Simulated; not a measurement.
This script for an equation of state with a fit of GaAs, space group Pmm2 with the program, Python API holds a mistake.

`gaas_eos.py`
```python
# -*- coding: utf-8 -*-
"""Bulk modulus of GaAs from an E(V) curve."""

import warnings

import dft
import numpy as np

vectors0 = np.array([
    [2.675063, 0.0, 0.0],
    [0.0, 5.269478, 0.0],
    [0.0, 0.0, 2.8221],
])
sites = [
    ("Ga", (0.0, 0.5, 0.649387)),
    ("As", (0.0, 0.0, 0.000613)),
]


def on_lattice(cell):
    crystal = dft.Crystal(lattice=dft.Lattice.of(cell))
    for symbol, position in sites:
        crystal = crystal.atom(symbol, position)
    return crystal


def main():
    warnings.simplefilter("ignore", dft.DeckWarning)

    # uniform scaling of the cell
    volumes, energies, pressures = [], [], []
    for scale in np.linspace(0.95, 1.07, 5):
        cell = vectors0 * scale ** (1 / 3)
        job = (
            on_lattice(cell).calculation()
            .functional("pbe")
            .basis(420)
            .occupations(dft.OccupationsMethod.FIXED)
            .scf(tolerance=1e-10)
            .kpoints(8, 4, 8)
            .stress()
        )
        report = job.run(threads=1, backend="cpu").report
        volumes.append(abs(np.linalg.det(cell)) / len(sites))
        energies.append(report["free_energy_ev"] / len(sites))
        pressures.append(np.trace(report["stress_gpa"]) / 3)
        print(f"V = {volumes[-1]:8.4f} A^3/atom  F = {energies[-1]:.5f} eV/atom  P = {pressures[-1]:8.3f} GPa")

    # third-order Birch-Murnaghan: a cubic in V^(-2/3)
    x = np.array(volumes) ** (-2 / 3)
    poly = np.polynomial.Polynomial.fit(x, energies, 3).convert()
    roots = poly.deriv().roots()
    x0 = min((r.real for r in roots if abs(r.imag) < 1e-9 and poly.deriv(2)(r.real) > 0), key=lambda r: abs(r - x.mean()))
    v0 = x0 ** -1.5
    b0 = 4 / 9 * poly.deriv(2)(x0) * v0 ** (-7 / 3) * 160.21766
    b1 = 4 + 2 / 3 * x0 * poly.deriv(3)(x0) / poly.deriv(2)(x0)
    print(f"V0 = {v0:.4f} A^3/atom, B0 = {b0:.1f} GPa, dB/dP = {b1:.2f}")


if __name__ == "__main__":
    main()
```

```console
$ python gaas_eos.py
RunWarning: iter 1: σ=0 fill of 14 bands saw a band overlap (occupied 15.0026 eV > unoccupied 8.8570 eV) — on an unconverged iterate often a transient of an unconverged empty band; one that stands at the close is told there (band_overlap_at_count); if the run fails to converge, the spectrum is likely genuinely metallic at σ=0 — use a smearing of finite width or the tetrahedron method (which not every kind of run takes: see the entry of scf.occupations.method in the input reference), with at least one empty band (raise scf.n_extra_bands, or leave it out; where the count is already the smallest k-point's plane-wave count, raise basis.ecutwfc first)
RunWarning: the bands overlap at the fill by count (14 filled at each k-point of a channel): the highest filled level, 15.271048 eV at k-index 0, stands 6.5104 eV over the lowest empty one, 8.760678 eV at k-index 4, so that a fill of the lowest levels lies lower and no gap is reported. A metal, or a carrier in a host's bands, wants a smearing of finite width or the tetrahedron method (`scf.occupations.method`). A defect's level that its images broaden is meant whole, and this fill is then the right one; a shifted mesh or single k-points narrow the overlap
V =  18.8959 A^3/atom  F = -4319.06160 eV/atom  P =    6.368 GPa
V =  19.4926 A^3/atom  F = -4319.08068 eV/atom  P =    3.946 GPa
Traceback (most recent call last):
  File "gaas_eos.py", line 61, in <module>
    main()
    ~~~~^^
  File "gaas_eos.py", line 43, in main
    report = job.run(threads=1, backend="cpu").report
             ~~~~~~~^^^^^^^^^^^^^^^^^^^^^^^^^^
  ...
dft.NonConvergedError: did not converge after 100 iterations: dr2 = 8.32e-4 (threshold 1.00e-10), under the density mixer `msr1`, which `scf.mixing.algorithm: auto` chose by the deck's other keys (type `scf.mixing.algorithm: msr1` to keep it); at k-index 59, counted from 0 in this SCF's own list of k-points, the highest band that the last eigensolve's fill by count filled, 8.528325 eV, and the lowest that it left empty, 8.532170 eV, lay 3.845e-3 eV apart, the closest at any k-point: where those lie closer than the levels still move from one iteration to the next, and no symmetry of the run holds them equal, such a fill need not settle, and opposed starting moments at zero total moment, or else a narrow smearing, may settle it (`scf.occupations.method`, Limitations, in the input reference); raise `scf.max_iter`, which need not help a stalled SCF, or adjust the mixing (`scf.mixing`) or, under a smearing, its width (`scf.occupations.width`, in either direction: another width is another result); this SCF holds its density and magnetisation to the symmetry operations that it keeps, and cannot end on a state that breaks one of them: if the state sought breaks one, re-run with [...]
$ echo $?
1
```
(Warnings from the package without file and line, shortened, repeats left out; library frames cut from the traceback.)

Find the fault and give the corrected script.

The fault: fixed occupations, though the bands overlap at this level of theory. Mended:

```diff
--- before
+++ after
@@ -37,3 +37,3 @@
             .basis(420)
-            .occupations(dft.OccupationsMethod.FIXED)
+            .occupations("fermi_dirac", width=0.05)
             .scf(tolerance=1e-10)
```

After the fix:

```console
$ python gaas_eos.py
V =  18.8959 A^3/atom  F = -4319.46724 eV/atom  P =    2.864 GPa
V =  19.4926 A^3/atom  F = -4319.47379 eV/atom  P =    0.721 GPa
V =  20.0893 A^3/atom  F = -4319.47304 eV/atom  P =   -1.070 GPa
V =  20.6860 A^3/atom  F = -4319.46616 eV/atom  P =   -2.587 GPa
V =  21.2828 A^3/atom  F = -4319.45406 eV/atom  P =   -3.878 GPa
V0 = 19.7216 A^3/atom, B0 = 60.4 GPa, dB/dP = 4.56
```

Notes:
- Total energies depend on the potentials; only differences at equal settings carry meaning.
- Shape and fractional positions are held along the curve, so the bulk modulus is an upper value where they are free to relax, by a factor of two or more in layered or hydrogen-bonded cells.
- For a metal this k-point mesh is coarse: on a finer one energies can move by several to tens of meV an atom and pressures by half a GPa or more, differences at one mesh by less.
- Pressure is positive in compression.
- The structure comes from a database of computed cells and needn't be a stable or known phase.
- Finished in 32 s on 1 thread of Arm Neoverse V1, with other jobs on the host, peak memory 0.42 GiB.
